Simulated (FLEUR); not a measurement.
# Cu3N (Pm-3m) in FLEUR: a series of runs

One crystal, Cu3N, is run at these levels: PBEsol; tasks: equation of state.

Program: FLEUR MaX-R8.1 (later development tree). These are calculated values, not measurements. Logs are shortened: lines on timing, memory, paths and dates and some standing lists are left out, and cuts for length are marked.

## 1. Starting point

Symmetry: Pm-3m, No. 221, cubic system. Conventional cell: a = 3.807 Å, b = 3.807 Å, c = 3.807 Å, α = 90.00°, β = 90.00°, γ = 90.00°. Around Cu (site symmetry 4/mmm) lie 2 N at 1.90 Å. N (site symmetry m-3m) is surrounded by 6 Cu at 1.90 Å.

## 2. Equation of state, PBEsol, 12.97 Å³/atom (volume scaled by 0.94)

inp.xml

```xml
<?xml version="1.0" encoding="UTF-8" standalone="no"?>
<fleurInput fleurInputVersion="0.39">
   <comment>
      Cu3N                                                                                                
   </comment>
   <calculationSetup>
      <cutoffs Kmax="5.36" Gmax="16.6" GmaxXC="16.6" numbands="0"/>
      <scfLoop itmax="60" minDistance="0.00001" maxIterBroyd="15" imix="Anderson" alpha="0.05" precondParam="0.0" spinf="2.0" sdNocoIR="T"/>
      <coreElectrons ctail="T" frcor="F" kcrel="0" coretail_lmax="0"/>
      <xcFunctional name="PBEs" relativisticCorrections="F"/>
      <magnetism jspins="1"/>
      <soc l_soc="F" theta="0.0" phi="0.0" spav="F"/>
      <expertModes spex="0" secvar="F"/>
      <geometryOptimization l_f="F" forcealpha="1.0" forcemix="BFGS" epsdisp="0.00001" epsforce="0.00001"/>
      <ldaU l_linMix="F" mixParam="0.05" spinf="1.0"/>
   </calculationSetup>
   <cell>
      <bzIntegration valenceElectrons="62.0" mode="hist" fermiSmearingEnergy="0.00183747">
         <kPointListSelection listName="default-1"/>
         <!-- k-points included here -->
         <xi:include xmlns:xi="http://www.w3.org/2001/XInclude" href="kpts.xml"> </xi:include>
      </bzIntegration>
      <!-- symmetry operations included here -->
      <xi:include xmlns:xi="http://www.w3.org/2001/XInclude" href="sym.xml"> </xi:include>
      <bulkLattice scale="0.9795861087">
         <bravaisMatrix>
            <row-1>    7.1941873563521996     0.0000000000000000     0.0000000000000000</row-1>
            <row-2>    0.0000000000000000     7.1941873563521996     0.0000000000000000</row-2>
            <row-3>    0.0000000000000000     0.0000000000000000     7.1941873563521996</row-3>
         </bravaisMatrix>
      </bulkLattice>
   </cell>
   <atomSpecies>
      <species name="Copper (Cu)" element="Cu" atomicNumber="29">
         <mtSphere radius="1.83" gridPoints="625" logIncrement="0.019"/>
         <atomicCutoffs lmax="8" lnonsphr="8"/>
         <electronConfig flipSpins="F">
            <coreConfig>(1s1/2) (2s1/2) (2p1/2) (2p3/2)</coreConfig>
            <valenceConfig>(3s1/2) (3p1/2) (3p3/2) (4s1/2) (3d3/2) (3d5/2)</valenceConfig>
            <stateOccupation state="(4s1/2)" spinUp="0.500000" spinDown="0.500000"/>
         </electronConfig>
         <energyParameters s="4" p="4" d="3" f="4"/>
         <lo type="SCLO" l="0" n="3" eDeriv="0"/>
         <lo type="SCLO" l="1" n="3" eDeriv="0"/>
         <lo type="SCLO" l="1" n="3" eDeriv="1"/>
         <lo type="SCLO" l="2" n="3" eDeriv="2"/>
         <lo type="SCLO" l="3" n="4" eDeriv="2"/>
      </species>
      <species name="Nitrogen (N)" element="N" atomicNumber="7">
         <mtSphere radius="1.4" gridPoints="477" logIncrement="0.022"/>
         <atomicCutoffs lmax="8" lnonsphr="8"/>
         <electronConfig flipSpins="F">
            <coreConfig>(1s1/2)</coreConfig>
            <valenceConfig>(2s1/2) (2p1/2) (2p3/2)</valenceConfig>
            <stateOccupation state="(2p1/2)" spinUp="0.500000" spinDown="0.500000"/>
            <stateOccupation state="(2p3/2)" spinUp="1.000000" spinDown="1.000000"/>
         </electronConfig>
         <energyParameters s="2" p="2" d="3" f="4"/>
         <lo type="SCLO" l="0" n="2" eDeriv="2"/>
         <lo type="SCLO" l="1" n="2" eDeriv="2"/>
         <lo type="SCLO" l="2" n="3" eDeriv="2"/>
      </species>
   </atomSpecies>
   <atomGroups>
      <atomGroup species="Copper (Cu)">
         <relPos label="                   1">.0000000000 .0000000000 1.000/2.000</relPos>
         <relPos label="                   2">.0000000000 1.000/2.000 .0000000000</relPos>
         <relPos label="                   3">1.000/2.000 .0000000000 .0000000000</relPos>
         <force calculate="T" relaxXYZ="TTT"/>
      </atomGroup>
      <atomGroup species="Nitrogen (N)">
         <relPos label="                   4">.0000000000 .0000000000 .0000000000</relPos>
         <force calculate="T" relaxXYZ="TTT"/>
      </atomGroup>
   </atomGroups>
   <output dos="F" band="F" slice="F">
      <checks vchk="F" cdinf="F"/>
      <bandDOS minEnergy="-.5*Htr" maxEnergy="0.5*Htr" sigma="0.015" storeEVData="T"/>
      <vacuumDOS vacdos="F" integ="F" star="F" nstars="0" locx1="0.0" locy1="0.0" locx2="0.0" locy2="0.0" nstm="0" tworkf="0.0"/>
      <unfoldingBand unfoldBand="F" supercellX="1" supercellY="1" supercellZ="1"/>
      <plotting iplot="0" polar="F">
         <plot TwoD="T" vec1="  1.0  0.0  0.0" vec2="  0.0  1.0  0.0" vec3="  0.0  0.0  1.0" zero="  0.0  0.0  0.0" file="plot"/>
      </plotting>
      <chargeDensitySlicing numkpt="0" minEigenval="0.0" maxEigenval="0.0" nnne="0" pallst="F"/>
      <specialOutput eonly="F"/>
      <moessbauerParams electricFieldGradient="T" isomerShift="T" coreHyperfine="T" valenceHyperfine="T"/>
      <magneticCircularDichroism mcd="F" energyLo="-10.0" energyUp="0.0"/>
   </output>
  <!-- We include the file relax.xml here to enable relaxations (see documentation) -->
  <xi:include xmlns:xi="http://www.w3.org/2001/XInclude" href="relax.xml"> <xi:fallback/> </xi:include>
</fleurInput>
```

Potentials or basis: all-electron, FLAPW.

Started as:

```console
> inpgen -f crystal.txt -profile fastHighL
> # inp.xml edited to the form shown
> mpirun -n 4 fleur_MPI -pe_per_kpt 1
```

Standard output:

```text
Welcome to FLEUR        (www.flapw.de)
      MaX-Release 8.1          (www.max-centre.eu)

 ========== k-point set info ==========
 Selected k-point list: default-1
 k-point list type: mesh
 7 x 7 x 7
 Number of k points: 20

 ------------Calculation Setup---------------------------
 Number of MPI-tasks      :            4
 Number of PE/node        :            4
 Number of OMP-threads    :            1
 Using exactly            1  PE per kpt
 k-points in parallel     :            4
 pe's per k-point         :            1
 Using exactly            1  PE per kpt
 Using exactly            1  PE per kpt
 No of k-point loops      :            5
 Using exactly            1  PE per kpt
 Eigenvalue solver        :       lapack
 Number of basis functions:         1068
 Approximate size of matrices (H+S) per k-point:         0.017 GB
 --------------------------------------------------------
 Iteration:     1   Distance:      39.47722555 me/bohr^3
 Iteration:     2   Distance:      29.00590024 me/bohr^3
 Iteration:     3   Distance:      11.72597815 me/bohr^3
 Iteration:     4   Distance:       9.37674862 me/bohr^3
 Iteration:     5   Distance:       6.62820395 me/bohr^3
 Iteration:     6   Distance:       1.10690612 me/bohr^3
 Iteration:     7   Distance:       1.29438762 me/bohr^3
 Iteration:     8   Distance:       0.11012606 me/bohr^3
 Iteration:     9   Distance:       0.08308701 me/bohr^3
 Iteration:    10   Distance:       0.01965043 me/bohr^3
 Iteration:    11   Distance:       0.02071299 me/bohr^3
 Iteration:    12   Distance:       0.00107398 me/bohr^3
 Iteration:    13   Distance:       0.00306728 me/bohr^3
 Iteration:    14   Distance:       0.00009075 me/bohr^3
 Iteration:    15   Distance:       0.00029947 me/bohr^3
 Iteration:    16   Distance:       0.00022025 me/bohr^3
 Iteration:    17   Distance:       0.00007444 me/bohr^3
 Iteration:    18   Distance:       0.00001062 me/bohr^3
 Iteration:    19   Distance:       0.00000575 me/bohr^3

 ********************************************************************
 Run finished successfully
 Stop message:
   all done
 ********************************************************************
```

It took 36 s on 4 MPI ranks of Intel Xeon 6975P-C (Granite Rapids), shared host.

What came out:

| Quantity | Value |
| --- | --- |
| Free energy | -136481.4867 eV |
| Band gap on the k mesh | 0.84 eV, indirect (least direct gap 1.21 eV) |
| Valence electrons inside the program's atomic spheres | Cu 16.98; N 3.32 (radii Cu 1.83, N 1.4 bohr) |

Caveat: an odd mesh through Γ misses points on the zone boundary, where band edges often lie.

## 3. Equation of state, PBEsol, 13.24 Å³/atom (volume scaled by 0.96)

Edit inp.xml of step 2 so:

```diff
@@ -24,3 +24,3 @@
       <xi:include xmlns:xi="http://www.w3.org/2001/XInclude" href="sym.xml"> </xi:include>
-      <bulkLattice scale="0.9795861087">
+      <bulkLattice scale="0.9864848297">
          <bravaisMatrix>
```

Potentials or basis: all-electron, FLAPW.

Started as:

```console
> inpgen -f crystal.txt -profile fastHighL
> # inp.xml edited to the form shown
> mpirun -n 4 fleur_MPI -pe_per_kpt 1
```

Wall time 33 s (4 MPI ranks of Intel Xeon 6975P-C (Granite Rapids), shared host).

Results (log left out):

- Free energy: -136481.5034 eV
- Band gap on the k mesh: 0.88 eV, indirect (least direct gap 1.24 eV)
- Valence electrons inside the program's atomic spheres: Cu 16.97; N 3.31 (radii Cu 1.83, N 1.4 bohr)

Caveat: an odd mesh through Γ misses points on the zone boundary, where band edges often lie.

## 4. Equation of state, PBEsol, 13.52 Å³/atom (volume scaled by 0.98)

Edit inp.xml of step 3 so:

```diff
@@ -24,3 +24,3 @@
       <xi:include xmlns:xi="http://www.w3.org/2001/XInclude" href="sym.xml"> </xi:include>
-      <bulkLattice scale="0.9864848297">
+      <bulkLattice scale="0.9932883884">
          <bravaisMatrix>
```

Started as:

```console
> inpgen -f crystal.txt -profile fastHighL
> # inp.xml edited to the form shown
> mpirun -n 4 fleur_MPI -pe_per_kpt 1
```

Wall time 36 s (4 MPI ranks of Intel Xeon 6975P-C (Granite Rapids), shared host).

The run converged. Its results:

```yaml
Free_energy: -136481.4999 eV
Band_gap_on_the_k_mesh: 0.91 eV, indirect (least direct gap 1.28 eV)
Valence_electrons_inside_the_program's_atomic_spheres: Cu 16.96; N 3.29 (radii Cu 1.83, N 1.4 bohr)
```

Caveat: an odd mesh through Γ misses points on the zone boundary, where band edges often lie.

## 5. Equation of state, PBEsol, 13.79 Å³/atom

Edit inp.xml of step 4 so:

```diff
@@ -24,3 +24,3 @@
       <xi:include xmlns:xi="http://www.w3.org/2001/XInclude" href="sym.xml"> </xi:include>
-      <bulkLattice scale="0.9932883884">
+      <bulkLattice scale="1.0000000000">
          <bravaisMatrix>
```

Started as:

```console
> inpgen -f crystal.txt -profile fastHighL
> # inp.xml edited to the form shown
> mpirun -n 4 fleur_MPI -pe_per_kpt 1
```

It took 37 s on 4 MPI ranks of Intel Xeon 6975P-C (Granite Rapids), shared host.

The run converged. Its results:

| Quantity | Value |
| --- | --- |
| Free energy | -136481.4790 eV |
| Band gap on the k mesh | 0.94 eV, indirect (least direct gap 1.31 eV) |
| Valence electrons inside the program's atomic spheres | Cu 16.95; N 3.28 (radii Cu 1.83, N 1.4 bohr) |

Caveat: an odd mesh through Γ misses points on the zone boundary, where band edges often lie.

## 6. Equation of state, PBEsol, 14.07 Å³/atom (volume scaled by 1.02)

Edit inp.xml of step 5 so:

```diff
@@ -24,3 +24,3 @@
       <xi:include xmlns:xi="http://www.w3.org/2001/XInclude" href="sym.xml"> </xi:include>
-      <bulkLattice scale="1.0000000000">
+      <bulkLattice scale="1.0066227096">
          <bravaisMatrix>
```

Potentials or basis: all-electron, FLAPW.

Started as:

```console
> inpgen -f crystal.txt -profile fastHighL
> # inp.xml edited to the form shown
> mpirun -n 4 fleur_MPI -pe_per_kpt 1
```

Run time: 43 s. Hardware: 4 MPI ranks of Intel Xeon 6975P-C (Granite Rapids), shared host.

It converged, with:

- Free energy: -136481.4423 eV
- Band gap on the k mesh: 0.97 eV, indirect (least direct gap 1.35 eV)
- Valence electrons inside the program's atomic spheres: Cu 16.95; N 3.26 (radii Cu 1.83, N 1.4 bohr)

Caveat: an odd mesh through Γ misses points on the zone boundary, where band edges often lie.

## 7. Equation of state, PBEsol, 14.35 Å³/atom (volume scaled by 1.04)

Edit inp.xml of step 6 so:

```diff
@@ -24,3 +24,3 @@
       <xi:include xmlns:xi="http://www.w3.org/2001/XInclude" href="sym.xml"> </xi:include>
-      <bulkLattice scale="1.0066227096">
+      <bulkLattice scale="1.0131594038">
          <bravaisMatrix>
```

Started as:

```console
> inpgen -f crystal.txt -profile fastHighL
> # inp.xml edited to the form shown
> mpirun -n 4 fleur_MPI -pe_per_kpt 1
```

Run time: 40 s. Hardware: 4 MPI ranks of Intel Xeon 6975P-C (Granite Rapids), shared host.

It converged, with:

- Free energy: -136481.3918 eV
- Band gap on the k mesh: 1.00 eV, indirect (least direct gap 1.38 eV)
- Valence electrons inside the program's atomic spheres: Cu 16.94; N 3.25 (radii Cu 1.83, N 1.4 bohr)

Caveat: an odd mesh through Γ misses points on the zone boundary, where band edges often lie.

## 8. Equation of state, PBEsol, 14.62 Å³/atom (volume scaled by 1.06)

Edit inp.xml of step 7 so:

```diff
@@ -24,3 +24,3 @@
       <xi:include xmlns:xi="http://www.w3.org/2001/XInclude" href="sym.xml"> </xi:include>
-      <bulkLattice scale="1.0131594038">
+      <bulkLattice scale="1.0196128224">
          <bravaisMatrix>
```

Started as:

```console
> inpgen -f crystal.txt -profile fastHighL
> # inp.xml edited to the form shown
> mpirun -n 4 fleur_MPI -pe_per_kpt 1
```

Wall time 42 s (4 MPI ranks of Intel Xeon 6975P-C (Granite Rapids), shared host).

Results (log left out):

* Free energy: -136481.3280 eV
* Band gap on the k mesh: 1.03 eV, indirect (least direct gap 1.41 eV)
* Valence electrons inside the program's atomic spheres: Cu 16.93; N 3.23 (radii Cu 1.83, N 1.4 bohr)

Caveat: an odd mesh through Γ misses points on the zone boundary, where band edges often lie.

## 9. Equation of state, PBEsol

Potentials or basis: all-electron, FLAPW.

This step only gathers the single runs of the series.

Results:

```yaml
Equilibrium_volume: 13.33 Å³/atom
Bulk_modulus: 133 GPa
Pressure_derivative_of_the_bulk_modulus: "4.3 (rough: it moves with the points fitted)"
```

Energy against volume, from the lowest point:
| volume (Å³/atom) | energy (meV/atom) |
| --- | --- |
| 12.966 | 4.17 |
| 13.242 | 0.00 |
| 13.518 | 0.88 |
| 13.794 | 6.10 |
| 14.070 | 15.27 |
| 14.346 | 27.90 |
| 14.622 | 43.85 |

Caveat: the run has no spin polarisation.
